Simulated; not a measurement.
## Hf: the effect of target pressure

The system is Hf.

```
Hf
1.0
     0.00000   -2.22000   -2.22000
     0.00000    2.22000   -2.22000
     4.44000    0.00000    0.00000
Hf
2
Direct
  0.51382 0.48086 0.50614
  0.98618 0.01914 0.99386
```

This isn't the form of Hf at room conditions, which is hcp.

The cell isn't the ideal one: all atoms moved at random, sigma 0.1 Å a component.

Alike in all runs:

- Program: an electronic-structure code
- Task: relaxation of cell and atoms
- Functional: PBE
- Potentials or basis: built-in PAW
- Cutoff: 420 eV (not typed: the program's choice for these potentials)
- k mesh: 9 × 9 × 6
- Occupations: fermi-dirac, width 0.05 eV
- Spin: no spin polarisation

Each run relaxes the cell or the atoms first.

```tsv
target pressure	target pressure	relaxed volume (Å³/atom)
0 GPa	-	22.62
2 GPa	2 GPa	?
5 GPa	5 GPa	21.61
10 GPa	10 GPa	20.76
20 GPa	20 GPa	19.36
30 GPa	30 GPa	18.29
```

Task: What does the run with target pressure 2 GPa give?

Result: Relaxed volume 22.19 Å³/atom.

Worked out: In Murnaghan's law V^(-B') rises as a straight line in P. The other rows fit best with B' = 2.9, V0 = 22.62 Å³/atom and B0 = 102 GPa, which gives 22.20 Å³/atom at 2 GPa, against the run's 22.19.

Caveats: the plane-wave basis is chosen anew once the cell has moved, so the energies of steps on either side of that aren't comparable; the volume moved by over 15 % (some runs).

Timing: 6 timed runs behind this (PBE cell relaxation; inputs of 2 atoms) took 56 to 78 s of wall time each (median 62 s), on 2 threads of Arm Neoverse V1. Launch command: `dft run input.yaml --threads 2 --pin off --max-ram 5632MiB --backend cpu --events-out ev --progress --plain --runs-dir out`. The hosts were shared with other jobs. The program was a development build.
